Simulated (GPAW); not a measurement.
ZrTiN2:

```
Zr Ti N
1.0
     3.15874    0.00000    0.00000
     0.00000    3.15874    0.00000
     0.00000    0.00000    4.45966
Zr Ti N
1 1 2
Direct
  0.00000 0.00000 0.00000
  0.50000 0.50000 0.50000
  0.50000 0.50000 0.00000
  0.00000 0.00000 0.50000
```

The cell comes from a database or a generator and needn't be the stable form of this composition.

* Program: GPAW 26.7.0
* Task: relaxation of cell and atoms
* Functional: LDA
* Potentials or basis: the program's PAW data sets (release 1.2.1) made for this functional
* Cutoff: 800 eV
* Basis: pw
* k mesh: 6 × 6 × 5
* Occupations: fermi-dirac, width 0.05 eV
* Spin: no spin polarisation
* Hubbard terms: Ti d U = 4 eV, Zr d U = 4 eV

At the start: pressure -8.0 GPa; volume 11.12 Å³/atom.

Problem. How do energy, volume and symmetry change on relaxing?

Solution. Over 7 steps the energy falls by 8.0 meV/atom and the volume is 10.79 Å³/atom (-3.0 %); space group P4/mmm (No. 123, to 0.05 Å).

The path:
| step | energy change (eV) | largest force (eV/Å) | pressure (GPa) | volume (Å³) |
| --- | --- | --- | --- | --- |
| 1 | 0.0000 | 0.0000 | -8.04 | 44.50 |
| 2 | -0.0117 | 0.0000 | -6.56 | 44.23 |
| 3 | -0.0310 | 0.0000 | 0.44 | 43.09 |
| 4 | -0.0315 | 0.0000 | 0.15 | 43.13 |
| 5 | -0.0319 | 0.0000 | -0.12 | 43.17 |
| 6 | -0.0321 | 0.0000 | -0.18 | 43.18 |
| 7 | -0.0322 | 0.0000 | -0.07 | 43.17 |

Final structure:
```
Zr Ti N
1.0
     3.13574    0.00000    0.00000
     0.00000    3.13574    0.00000
     0.00000    0.00000    4.38995
Zr Ti N
1 1 2
Direct
  0.00000 0.00000 0.00000
  0.50000 0.50000 0.50000
  0.50000 0.50000 0.00000
  0.00000 0.00000 0.50000
```

Caveat: the real-space grid changes only in steps as the cell moves; U without spin polarisation on a metal has little footing.

The LDA+U cell relaxation behind this (4 atoms in its input) needed 4.3 min of wall time on one thread of Arm Neoverse V2. The host was shared with other jobs, which can slow a run.
